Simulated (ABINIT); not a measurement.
Set up this calculation in ABINIT 10.8.3 (patched build), as the native input.

- Task: single point
- Functional: PBEsol
- Potentials or basis: JTH PAW PBE v2.0
- Cutoff: 707 eV
- k mesh: 8 × 8 × 7
- Occupations: fermi-dirac, width 0.05 eV
- Spin: no spin polarisation
- Fine-grid cutoff: 1306.15 eV

MoN2:

```
CELL_PARAMETERS angstrom
5.36471 -1.86900 0.00000
5.36471 1.86900 0.00000
-1.58576 0.00000 3.87321
ATOMIC_POSITIONS crystal
Mo 0.61685 0.61685 0.30784
Mo 0.38315 0.38315 0.69216
N 0.58500 0.58500 0.84491
N 0.41501 0.41501 0.15509
N 0.83340 0.83340 0.55653
N 0.16659 0.16659 0.44347
```

The cell comes from a database or a generator and needn't be the stable form of this composition.

These files were run (other wordings do the same):

run.abi

```
# Pseudopotentials
pp_dirpath "./"
pseudos "Mo.GGA_PBE-JTH.xml, N.GGA_PBE-JTH.xml"

# Structure
acell 5.6809556545 5.6809556545 4.185254842 Angstrom
rprim
     0.9443317861    -0.3289946470     0.0000000000
     0.9443317861     0.3289946470     0.0000000000
    -0.3788925788     0.0000000000     0.9254406592
ntypat 2
znucl 42 7
natom 6
typat 1 1 2 2 2 2
xred
     0.6168460000     0.6168460000     0.3078430000
     0.3831540000     0.3831540000     0.6921570000
     0.5849950000     0.5849950000     0.8449120000
     0.4150050000     0.4150050000     0.1550880000
     0.8334050000     0.8334050000     0.5565300000
     0.1665950000     0.1665950000     0.4434700000
chkprim 0
chksymtnons 0
tolsym 1.0e-6

# Plane-wave basis
ecut 707.496042 eV
pawecutdg 48.0
pawxcdev 0

# k points
kptopt 1
ngkpt 8 8 7
nshiftk 1
shiftk 0.0 0.0 0.0

# Exchange and correlation
ixc -116133

# Bands and occupations
nband 29
occopt 3
tsmear 0.05 eV

# SCF cycle
nstep 100
tolvrs 1.0e-9

# Output
iomode 3
prtwf 0
prtden 0
prteig 0
prtebands 0
```

Potentials or basis: JTH PAW PBE v2.0.

Launch:

```bash
$ mpirun --bind-to none -np 4 abinit run.abi > log 2>&1
```

Results of the run:

The pressure is -9.0 GPa and the largest force is 0.449 eV/Å. The band gap on the k mesh is none (metal or under the smearing width) and the valence electrons inside the program's atomic spheres are Mo 11.29; N 2.53, 2.54.

Caveat: the PAW data sets were made with another functional, which shifts forces and pressure a little.

Run time: 4 min on 4 MPI ranks on Arm Neoverse V1, with other jobs on the host, peak memory 0.96 GiB a rank.
